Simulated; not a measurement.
LiPt: do energies and stresses tell the same story?

Theory: DFT r2SCAN, scalar-relativistic, plane waves, PAW.

Plane waves to 500 eV, a k mesh through Γ of 18×18×10 on the computed 2-atom cell and Gaussian smearing (0.10 eV); no spin polarisation.

Relaxed cell: P-6m2, a = 2.739 Å, b = 2.739 Å, c = 4.187 Å, α = 90.00°, β = 90.00°, γ = 120.00°, 2 atoms in the primitive cell. Whether it is the stable form of this composition wasn't checked.

Energies at zero smearing and pressures from the stress tensor, at volumes with shape and atoms relaxed:
| V (Å³/atom) | E − E(first) (meV/atom) | P (GPa) |
| --- | --- | --- |
| 12.791 | 0.00 | 8.27 |
| 13.199 | -15.19 | 3.81 |
| 13.608 | -19.91 | 0.00 |
| 14.016 | -15.66 | -3.26 |
| 14.424 | -3.71 | -6.04 |

Q: Check P = −dE/dV between neighbouring volumes, and get the bulk modulus from the pressures alone.

A: With 1 eV/Å³ = 160.2 GPa:
```tsv
middle V (Å³/atom)	−ΔE/ΔV (GPa)	mean P (GPa)
12.995	5.962	6.036
13.404	1.853	1.904
13.812	-1.671	-1.629
14.220	-4.689	-4.650
```

The two differ by 0.07 GPa at most. The mean of two end pressures misses the average over a step by about ΔV² P″/12, up to 0.06 GPa here; with that taken off 0.01 GPa remains. Around V = 13.608 Å³/atom, the two neighbours give B = −V ΔP/ΔV = 13.608 × 7.07 / 0.816 = 117.8 GPa, against B0 = 117.1 GPa from the Birch–Murnaghan fit of the energies.

Spin–orbit coupling is left out, which can shift energies with elements as heavy as these.

Cost: 6 runs of about 15 core-minutes in all, on Arm Neoverse N1 (shared hosts).